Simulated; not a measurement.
## Na₂P₃HO₉: ²³Na NMR of the central transition

Cell: a Materials Project structure (computed, not necessarily an observed phase), taken as it stands.

Space group P-1 (No. 2); a = 6.7886, b = 7.2691, c = 7.8567 Å, α = 92.32°, β = 102.53°.

```
site  Wyckoff  site symmetry       x       y       z
 Na1       2i              1  0.5849  0.6429  0.8454
 Na3       2i              1  0.0879  0.6535  0.8532
   H       2i              1  0.7964  0.9797  0.8216
  P7       2i              1  0.0954  0.1615  0.7776
  P9       2i              1  0.5367  0.1698  0.7760
 P11       2i              1  0.7669  0.3622  0.5522
 O13       2i              1  0.1248  0.3107  0.9189
 O15       2i              1  0.5852  0.3152  0.9190
 O17       2i              1  0.6398  0.9803  0.8208
 O19       2i              1  0.0091  0.9784  0.8114
 O21       2i              1  0.3053  0.1157  0.7158
 O23       2i              1  0.9652  0.2314  0.5955
 O25       2i              1  0.5898  0.2273  0.5980
 O27       2i              1  0.7939  0.5280  0.6739
 O29       2i              1  0.2843  0.6226  0.6406
```

One atom of each set is listed.

Method: Kohn–Sham DFT, LDA, plane waves and PAW, scalar-relativistic, 420 eV cutoff, Γ-centred 3×3×3 k-points, Fermi–Dirac smearing 0.02 eV.

²³Na has I = 3/2 and Q = 104.0 mb (Pyykkö 2018); at 11.7 T its Larmor frequency is ν₀ = 131.8 MHz. Only the quadrupole interaction is simulated: positions count from each site's isotropic chemical shift, and J coupling is left out, as are shift anisotropy and dipolar coupling, which fast spinning averages.

Question: What does the ²³Na spectrum (fast magic-angle spinning) show for each site?

Answer: 

```json
{"site": "Na1", "first shell": "6 O at 2.29–2.50 Å", "C_Q (MHz)": "2.05", "η": "0.27", "P_Q (MHz)": "2.07", "δ_QIS (ppm)": "-6.17", "breadth (kHz)": "1.86"}
{"site": "Na3", "first shell": "6 O at 2.34–2.57 Å", "C_Q (MHz)": "0.795", "η": "0.19", "P_Q (MHz)": "0.800", "δ_QIS (ppm)": "-0.920", "breadth (kHz)": "0.274"}
```

δ_QIS = −(ν_Q²/30ν₀²)[I(I+1) − 3/4](1 + η²/3) × 10⁶ ppm with ν_Q = 3|C_Q|/[2I(2I−1)]; it falls as 1/B₀² in ppm, and the breadth as 1/B₀ in kHz.

At this cell the LDA pressure is -6 GPa, so with LDA the cell would shrink if it were relaxed. The largest force is 0.7 eV/Å, so the atoms aren't at the calculated equilibrium and relaxing them would move these values.

The run behind this (30 atoms in its input) needed 41 s (wall time) on one thread of Intel Xeon 6975P-C (Granite Rapids). The command was `dft run input.yaml --threads 1 --pin off --max-ram 2560MiB --backend cpu --events-out ev --progress --plain --runs-dir out`. The host was shared with other jobs. The program was a development build.
